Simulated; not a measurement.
**MoPt: the effect of functional**

The system is MoPt.

```
Pt Mo
1.0
     2.78334    0.00000    0.00000
    -1.39167    2.41044    0.00000
     0.00000    0.00000    4.46590
Pt Mo
1 1
Direct
  0.33333 0.66667 0.50000
  0.66667 0.33333 0.00000
```

The cell comes from a database or a generator and needn't be the stable form of this composition.

The cell isn't the ideal one: volume scaled by 0.96.

Alike in all runs:

```yaml
Program: an electronic-structure code
Task: single point
Potentials_or_basis: all-electron LAPW, scalar-relativistic
Cutoff: 268 eV (chosen from the basis error)
Basis_error_allowed: 0.001 eV/atom
k_mesh: 11 × 11 × 6
Occupations: fermi-dirac, width 0.05 eV
Spin: no spin polarisation
```

Problem. One run gave: pressure -5.1 GPa. Which functional did it use?
A. LDA
B. r2SCAN
C. PBEsol

Solution. A.

| functional | pressure (GPa) |
| --- | --- |
| LDA | -5.1 |
| PBEsol | 0.1 |
| r2SCAN | 5.0 |

Runs at the PBE level aren't shown here.

Wall-clock times with 2 atoms in the input: LDA single point, 89 s; PBEsol single point, 90 s; r2SCAN single point, 1.8 min. They ran on one thread of Arm Neoverse N1. Each time covers all that its run computed. The hosts were shared, so the times are rough. The program was a development build.
